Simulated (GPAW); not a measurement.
The system is NdN.

```xyz
2
Lattice="0.0000 2.5660 2.5660 2.5660 0.0000 2.5660 2.5660 2.5660 0.0000" Properties=species:S:1:pos:R:3 pbc="T T T"
Nd    2.5660    2.5660    2.5660
N     0.0000    0.0000    0.0000
```

- Program: GPAW 26.7.0
- Task: relaxation of cell and atoms
- Functional: PBE
- Dispersion: D3
- Potentials or basis: GPAW PAW data sets (gpaw-data 1.2.1)
- Cutoff: 800 eV
- Basis: pw
- k mesh: 8 × 8 × 8
- Occupations: fermi-dirac, width 0.05 eV
- Spin: collinear spin, ferromagnetic start
- Starting moments: [3.0, 0.0] μB

At the start: pressure -9.1 GPa; volume 16.90 Å³/atom.

**Question.** Where does the relaxation end?

**Answer.** Over 4 steps the energy falls by 37.7 meV/atom and the volume is 15.64 Å³/atom (-7.4 %); space group Fm-3m (No. 225, to 0.05 Å); moment 2.99 μB per cell.

Step by step:
```csv
step,energy change (eV),largest force (eV/Å),pressure (GPa),volume (Å³)
1,0.0000,0.0000,-9.08,33.79
2,-0.0342,0.0000,-6.98,33.10
3,-0.0748,0.0000,0.79,31.10
4,-0.0754,0.0000,-0.06,31.29
```

Final structure:
```
Nd N
1.0
     0.00000    2.50106    2.50106
     2.50106    0.00000    2.50106
     2.50106    2.50106    0.00000
Nd N
1 1
Direct
  0.50000 0.50000 0.50000
  0.00000 0.00000 0.00000
```

Caveat: one-centre terms of the f shell are cut off; the magnetic or orbital state may not be the lowest; each step starts from the last one's moments, so a moment once lost doesn't come back; the real-space grid changes only in steps as the cell moves; without U or exact exchange the f levels are misplaced, which can close gaps and shift moments and volumes; pairwise dispersion overbinds metals, which lowers pressure and volume.

Cost: the PBE+D3 cell relaxation behind this (2 atoms in its input) took 3.1 min of wall time on one thread of Arm Neoverse V2. The host was shared, so the time is rough.
